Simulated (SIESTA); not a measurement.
Crystal: Fe.

```
CELL_PARAMETERS angstrom
0.00000 1.94174 1.96511
1.49844 0.00000 1.96511
1.49844 1.94174 0.00000
ATOMIC_POSITIONS crystal
Fe 0.00000 0.00000 0.00000
```

Base run:

| Quantity | Value |
| --- | --- |
| Program | SIESTA 5.4.2 |
| Functional | PBE |
| Potentials or basis | PseudoDojo 0.4 standard (PBE files) |
| Basis | DZP (energy shift 0.003 Ry; two zetas on semicore shells) |
| Grid cutoff | 800 Ry |
| Energy shift | 0.003 Ry |
| k mesh | 13 × 13 × 13 |
| Occupations | fermi-dirac, width 0.05 eV |
| Spin | collinear spin, ferromagnetic start |
| Starting moments | [3.0] μB |
| Fixed moment | 4 μB |

Its results: pressure 68.1 GPa; site moments Fe +4.00 μB.

The run is repeated on the same cell with these changes: fixed moment from 4 μB to 3 μB. What comes out?

Pressure 21.5 GPa; site moments Fe +3.00 μB.

Caveats: short orbitals over semicore shells can move pressures by several GPa; the basis of atomic orbitals isn't converged, which shifts pressures, moduli and gaps; the total moment is fixed, so each spin has its own Fermi level; the pressure on the cell as given is tens of GPa (some runs).

Of two timed runs behind this (PBE single point), the shorter took 55 s of wall time and the longer 61 s, on one thread of Intel Xeon Platinum 8488C (Sapphire Rapids). Launch command of the longer: `siesta < Fe.fdf > Fe.out 2>&1`. The hosts were shared with other jobs.
